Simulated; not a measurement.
## Te3Au under changes of volume

One of the cells (31.139 Å³/atom); the others are scaled copies at fixed shape and fractional positions:

```xyz
4
Lattice="3.1026 0.0000 0.0000 0.0000 3.1026 0.0000 0.0000 0.0000 12.9395" Properties=species:S:1:pos:R:3 pbc="T T T"
Au    0.0000    0.0000    0.0000
Te    0.0000    0.0000   10.3193
Te    0.0000    0.0000    6.4697
Te    0.0000    0.0000    2.6202
```

The cell comes from a database or a generator and needn't be the stable form of this composition.

```yaml
Program: an electronic-structure code
Functional: PBE
Potentials_or_basis: built-in PAW
Cutoff: "420 eV (not typed: the program's choice for these potentials)"
k_mesh: 9 × 9 × 2
Occupations: fermi-dirac, width 0.05 eV
Spin: no spin polarisation
```

```tsv
volume (Å³/atom)	energy over the lowest point (meV/atom)	pressure (GPa)	largest force (eV/Å)
29.271	40.13	5.5	0.775
29.894	22.06	3.9	0.568
30.516	9.76	2.5	0.379
31.139	2.60	1.3	0.207
31.762	0.00	0.1	0.050
32.385	1.45	-0.8	0.093
33.008	?	?	?
```

Question: What does the run at 33.008 Å³/atom give?

Answer: Energy over the lowest point 6.50 meV/atom; pressure -1.7 GPa; largest force 0.224 eV/Å.

Worked out: A Birch-Murnaghan fit of order 3 (a polynomial in V^(-2/3)) to the other rows has its minimum at 31.84 Å³/atom with B0 = V·E''(V) = 53 GPa and B' = 5.0 at fixed shape and positions, which overstates the stiffness. It gives 6.52 meV/atom at 33.008 Å³/atom, against the run's 6.50, and -dE/dV = -1.7 GPa, against -1.7.

Energies are extrapolated to zero smearing.

Caveats: this functional lacks dispersion, which binds the layers, so the pressure and a relaxed spacing across them are unreliable.

Timing: 7 timed runs behind this (PBE single point; inputs of 4 atoms) took 3.4 to 6 s of wall time each (median 5.6 s), on 2 threads of Arm Neoverse V2. Launch command: `dft run input.yaml --threads 2 --pin off --max-ram 5120MiB --backend cpu --events-out ev --progress --plain --runs-dir out`. The hosts were shared with other jobs. The program was a development build.
